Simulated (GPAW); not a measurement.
Crystal: AlRh.

```
Rh Al
1.0
     2.97732    0.00000    0.00000
     0.00000    2.97732    0.00000
     0.00000    0.00000    2.97732
Rh Al
1 1
Direct
  0.50000 0.50000 0.50000
  0.00000 0.00000 0.00000
```

The cell comes from a database or a generator and needn't be the stable form of this composition.

| Quantity | Value |
| --- | --- |
| Program | GPAW 26.7.0 |
| Task | relaxation of cell and atoms |
| Functional | LDA |
| Potentials or basis | the program's PAW data sets (release 1.2.1) made for this functional |
| Cutoff | 600 eV |
| Basis | pw |
| k mesh | 9 × 9 × 9 |
| Occupations | fermi-dirac, width 0.05 eV |
| Spin | no spin polarisation |
| Hubbard terms | Rh d U = 4 eV |

At the start: pressure -9.2 GPa; volume 13.20 Å³/atom.

Task: How do energy, volume and symmetry change on relaxing?

Result: Over 4 steps the energy falls by 17.4 meV/atom and the volume is 12.61 Å³/atom (-4.4 %); space group Pm-3m (No. 221, to 0.05 Å).

The path:
```tsv
step	energy change (eV)	largest force (eV/Å)	pressure (GPa)	volume (Å³)
1	0.0000	0.0000	-9.18	26.39
2	-0.0203	0.0000	-6.12	25.97
3	-0.0347	0.0000	0.40	25.18
4	-0.0348	0.0000	-0.01	25.23
```

Final structure:
```xyz
2
Lattice="2.9328 0.0000 0.0000 0.0000 2.9328 0.0000 0.0000 0.0000 2.9328" Properties=species:S:1:pos:R:3 pbc="T T T"
Rh    1.4664    1.4664    1.4664
Al    0.0000    0.0000    0.0000
```

Caveat: the real-space grid changes only in steps as the cell moves; U without spin polarisation on a metal has little footing; the U is typed as a test and isn't derived for this compound.

Timing: the LDA+U cell relaxation behind this (2 atoms in its input) took 35 s on one thread of Arm Neoverse V2. The host was shared, so the time is rough.
